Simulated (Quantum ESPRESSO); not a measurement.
Zr: phonon dispersion with PBEsol

Crystal: Zr.

```
Zr
1.0
    -1.81000    1.81000    1.81000
     1.81000   -1.81000    1.81000
     1.81000    1.81000   -1.81000
Zr
1
Direct
  0.00000 0.00000 0.00000
```

This isn't the form of Zr at room conditions, which is hcp.

- Program: Quantum ESPRESSO 7.5
- Task: phonon dispersion
- Functional: PBEsol
- Potentials or basis: GBRV 1.5 PBEsol
- Cutoff: 612 eV
- Density cutoff: 4898 eV
- k mesh: 10 × 10 × 10
- Occupations: cold, width 0.2 eV
- Spin: no spin polarisation
- Mixing beta: 0.5
- Most SCF iterations: 120
- SCF threshold: 2e-10 Ry
- q mesh: 2 × 2 × 2

```yaml
Relaxed_volume: 21.70 Å³/atom
Relaxed_cell: a = 3.044 Å, b = 3.044 Å, c = 3.044 Å, α = 109.47°, β = 109.47°, γ = 109.47°
Space_group_after_relaxing_to_0.05_Å: Im-3m (No. 229)
Pressure_after_relaxing: 0.0 GPa
Band_gap_on_the_k_mesh: none (metal or under the smearing width)
Highest_phonon_frequency: 192 cm⁻¹
Most_unstable_mode: 58i cm⁻¹
```

The path:
| step | energy change (eV) | largest force (eV/Å) | pressure (GPa) | volume (Å³) |
| --- | --- | --- | --- | --- |
| 1 | 0.0000 | 0.0000 | -7.28 | 23.72 |
| 2 | -0.0321 | 0.0000 | -4.49 | 22.85 |
| 3 | -0.0486 | 0.0000 | 0.51 | 21.59 |
| 4 | -0.0488 | 0.0000 | -0.03 | 21.71 |
| 5 | -0.0488 | 0.0000 | 0.00 | 21.70 |

Final structure:
```
Zr
1.0
    -1.75717    1.75717    1.75717
     1.75717   -1.75717    1.75717
     1.75717    1.75717   -1.75717
Zr
1
Direct
  0.00000 0.00000 0.00000
```

Levels at points of the mesh, in eV from the Fermi level:
| k point | band 2 | band 3 | band 4 | band 5 | band 6 | band 7 | band 8 | band 9 | band 10 | band 11 |
| --- | --- | --- | --- | --- | --- | --- | --- | --- | --- | --- |
| (0.00, 0.00, 0.00) | -25.70 | -25.70 | -25.70 | -5.51 | 1.13 | 1.13 | 1.13 | 3.81 | 3.81 | 12.58 |
| (0.00, 0.00, -0.50) | -26.92 | -26.08 | -25.71 | -3.01 | -0.82 | 1.89 | 3.84 | 4.57 | 6.87 | 10.23 |
| (-0.50, -0.50, -0.50) | -26.53 | -26.53 | -26.53 | -2.86 | -2.86 | 6.11 | 6.11 | 6.11 | 7.90 | 7.90 |

Phonon frequencies in cm⁻¹ (negative: imaginary):
| q point | frequencies |
| --- | --- |
| (0.000, 0.000, 0.000) | 0 0 0 |
| (0.219, -0.219, 0.219) | 68 108 108 |
| (0.438, -0.438, 0.438) | 184 187 187 |
| (0.273, -0.273, 0.500) | 140 162 162 |
| (0.000, 0.000, 0.458) | -57 107 109 |
| (0.000, 0.000, 0.167) | -29 54 55 |
| (0.050, 0.050, 0.050) | 14 14 48 |
| (0.167, 0.167, 0.167) | 12 12 94 |
| (0.283, 0.150, 0.283) | -34 59 59 |
| (0.400, -0.200, 0.400) | 134 156 156 |
| (0.250, 0.250, 0.250) | 31 31 31 |
| (0.056, 0.056, 0.444) | -57 102 106 |

Phonon frequencies at the corners of the path (cm⁻¹, interpolated; i marks imaginary ones):
| point | frequencies |
| --- | --- |
| Γ | 0 0 0 |
| H | 192 192 192 |
| N | 58i 108 110 |
| P | 31 31 31 |

Run time: 4.4 min on 1 thread of Arm Neoverse V1, on a shared host, peak memory 0.1 GiB.

Caveat: some modes are imaginary.
